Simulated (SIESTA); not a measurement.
A run of SIESTA 5.4.2:

The input CuI.fdf:

```
SystemName                      CuI
SystemLabel                     CuI
NumberOfSpecies                 2
NumberOfAtoms                   4
%block ChemicalSpeciesLabel
  1  53 I
  2  29 Cu
%endblock ChemicalSpeciesLabel

LatticeConstant                 1.0 Ang
%block LatticeVectors
     4.3100000000     0.0000000000     0.0000000000
    -2.1550000000     3.7325694903     0.0000000000
     0.0000000000     0.0000000000     7.0900000000
%endblock LatticeVectors
AtomicCoordinatesFormat         Fractional
%block AtomicCoordinatesAndAtomicSpecies
     0.6666666667     0.3333333333     0.8850000000  1  I
     0.3333333333     0.6666666667     0.3850000000  1  I
     0.6666666667     0.3333333333     0.5000000000  2  Cu
     0.3333333333     0.6666666667     0.0000000000  2  Cu
%endblock AtomicCoordinatesAndAtomicSpecies

%block kgrid.MonkhorstPack
    7   0   0  0.0
    0   7   0  0.0
    0   0   4  0.0
%endblock kgrid.MonkhorstPack
XC.Functional                   LDA
XC.Authors                      PW92
PAO.BasisSize                   DZP
PAO.EnergyShift                 0.003 Ry
Mesh.Cutoff                     800 Ry
OccupationFunction              FD
ElectronicTemperature           0.05 eV
MaxSCFIterations                120
SCF.MustConverge                false
SCF.Mixer.Method                Pulay
SCF.Mixer.Weight                0.25
SCF.Mixer.History               8
SCF.DM.Tolerance                5.0e-05
SCF.H.Tolerance                 1.0e-03 eV
WriteForces                     true
Charge.Mulliken                 end
BandLinesScale                  ReciprocalLatticeVectors
%block BandLines
    1    0.000000   0.000000   0.000000  \Gamma
   11    0.500000   0.000000   0.000000  M
    7    0.333333   0.333333   0.000000  K
   13    0.000000   0.000000   0.000000  \Gamma
    6    0.000000   0.000000   0.500000  A
   11    0.500000   0.000000   0.500000  L
    7    0.333333   0.333333   0.500000  H
   13    0.000000   0.000000   0.500000  A
    1    0.500000   0.000000   0.500000  L
    6    0.500000   0.000000   0.000000  M
    1    0.333333   0.333333   0.000000  K
    6    0.333333   0.333333   0.500000  H
%endblock BandLines
%block PAO.Basis
  Cu 5
  n=3 0 2
    2.379 0.000
  n=4 0 2
    7.181 0.000
  n=3 1 2
    2.662 0.000
  n=4 1 1
    7.181
  n=3 2 2
    4.908 0.000
%endblock PAO.Basis
```

Potentials or basis: PseudoDojo 0.4 standard (LDA files), DZP (energy shift 0.003 Ry; two zetas on semicore shells).

Run with:

```bash
$ siesta < CuI.fdf > CuI.out 2>&1
```

Hardware: 1 thread of Arm Neoverse V1, with other jobs on the host.

Task: How long does it take, and how much memory?

Result: It took 41 s on 1 thread of Arm Neoverse V1, with other jobs on the host, peak memory 0.34 GiB. Counts: scf iterations 12, k points 102, bands 72.
